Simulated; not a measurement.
# Compressing CsHgCl₃

The calculation used DFT PBE, scalar-relativistic, plane waves, PAW. (420 eV cutoff, 8×8×8 k-mesh, Gaussian smearing of 0.10 eV, no spin polarisation)

Reference structure (relaxed):

```
Cs Hg Cl
1.0
     5.39595    0.00000    0.00000
     0.00000    5.39595    0.00000
     0.00000    0.00000    5.39595
Cs Hg Cl
1 1 3
Cartesian
  0.0000 0.0000 0.0000
  2.6980 2.6980 2.6980
  0.0000 2.6980 2.6980
  2.6980 0.0000 2.6980
  2.6980 2.6980 0.0000
```

Cell and atoms are relaxed at each pressure within the symmetry of the start, at zero temperature, so transitions that lower the symmetry aren't seen. The k-mesh given is that at zero pressure and may differ at others. a, b and c are the lengths of the cell vectors above.

Spin–orbit coupling is left out, which can shift energies with elements as heavy as these.

```tsv
P (GPa)	V (Å³/atom)	V/V0	a (Å)	b (Å)	c (Å)
-3	37.20	1.184	5.708	5.708	5.708
0	31.42	1.000	5.396	5.396	5.396
3	28.82	0.917	5.243	5.243	5.243
8	26.23	0.835	5.081	5.081	5.081
15	23.98	0.763	4.931	4.931	4.931
30	21.14	0.673	4.728	4.728	4.728
60	18.15	0.578	4.494	4.494	4.494
```

What bulk modulus and pressure derivative fit these points?

A third-order Birch–Murnaghan fit gives B0 = 28 GPa and B0' = 4.9.

Symmetry holds off the tilts and polar distortions that many cubic perovskites undergo.

Cost: 7 of the runs behind this (inputs of 5 atoms) took 27 to 45 s of wall time each (median 35 s), on one thread of Intel Xeon Platinum 8375C (Ice Lake). Of these: PBE cell relaxation, 36 s. Launch command: `dft run input.yaml --threads 1 --pin off --max-ram 2560MiB --backend cpu --events-out ev --progress --plain --runs-dir out`. The hosts were shared, so the times are rough. The program was a development build.
